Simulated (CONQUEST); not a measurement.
Here is a CONQUEST 1.3 calculation.

Conquest_input

```
IO.Title Nb3Al
IO.Coordinates coords.dat
IO.FractionalAtomicCoords T
IO.Iprint 2
IO.Iprint_init 1
General.NumberOfSpecies 2
General.PseudopotentialType hamann
AtomMove.TypeOfRun static
AtomMove.FullStress T
Grid.GridCutoff 120
DM.SolutionMethod diagon
Diag.MPMesh T
Diag.GammaCentred T
Diag.MPMeshX 5
Diag.MPMeshY 5
Diag.MPMeshZ 5
Diag.kT 0.00183747
minE.SCTolerance 1e-6
SC.MaxIters 100
IO.AtomChargeOutput T
IO.DumpChargeDensity T
IO.DumpESPot T
%block ChemicalSpeciesLabel
1 92.910 Nb
2 26.980 Al
%endblock
```

File coords.dat:

```
    9.8404169770     0.0000000000     0.0000000000
    0.0000000000     9.8404169770     0.0000000000
    0.0000000000     0.0000000000     9.8404169770
8
  0.0000000000   0.2500000000   0.5000000000 1 T T T
  0.0000000000   0.7500000000   0.5000000000 1 T T T
  0.7500000000   0.5000000000   0.0000000000 1 T T T
  0.2500000000   0.5000000000   0.0000000000 1 T T T
  0.5000000000   0.0000000000   0.2500000000 1 T T T
  0.5000000000   0.0000000000   0.7500000000 1 T T T
  0.5000000000   0.5000000000   0.5000000000 2 T T T
  0.0000000000   0.0000000000   0.0000000000 2 T T T
```

Potentials or basis: PseudoDojo NC PBEsol, DZP, grid cutoff 120 Ha.

Launch:

```sh
$ OMP_NUM_THREADS=1 Conquest
```

Question: Predict the pressure.

Answer: -4.0 GPa.

Question: Predict the band gap on the k mesh.

Answer: None (metal or under the smearing width).

Caveat: the basis of atomic orbitals isn't converged, which shifts pressures, moduli and gaps.

Timing: the PBEsol single point behind this took 6 min (wall time) on one thread of Intel Xeon Platinum 8259CL (Skylake/Cascade Lake). The host was shared with other jobs.
